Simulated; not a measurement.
**LiPb: strain energy, fitted**

LiPb, Pm-3m, a = 3.515 Å. The structure is a COD entry; whether it is the stable form wasn't checked. The program: PBEsol, PAW, 420 eV, Γ-centred 14×14×14 mesh on 2 atoms, Gaussian smearing 0.10 eV; no spin polarisation. Series: biaxial strain in the a-b plane, c and atoms relaxed; x is the strain in per cent. y is the free energy over the unstrained cell, V0 = 21.716 Å³/atom.

| x (%) | y (meV/atom) |
| --- | --- |
| -4.5 | 15.83 |
| -3.0 | ? |
| -1.5 | 1.71 |
| 0.0 | 0.00 |
| 1.5 | 2.07 |
| 3.0 | 7.89 |
| 4.5 | 16.69 |

Fit y = c2 x² + c3 x³ to the other rows, turn c2 into a modulus, and predict the missing energy.

Least squares on the rows shown. y = 0.80845 x² + 0.0055394 x³. In eV per unit strain² c2 is 8.085; M is the biaxial modulus (E = M V0 ε²): 8.085 × 160.2 / (21.716) = 60 GPa. With a term in x⁴ added, the coefficient of x² becomes 0.8933, 10 % more, which shows how far this figure hangs on the form. At x = -3.0 the fit asked for gives 7.13 meV/atom. The run gave 7.74 meV/atom, so the fit is 0.61 meV/atom too low, 3.7 % of the span of the series, against an rms of 0.25 meV/atom on the fitted rows. With a term in x⁴ added, a fit to the same known rows predicts 7.55 meV/atom, so most of the miss is curvature that the known rows already hold.

Spin–orbit coupling is left out, which can shift energies with elements as heavy as these.

Cost: 7 runs of about 4.2 core-minutes in all, on Arm Neoverse V1 (shared hosts).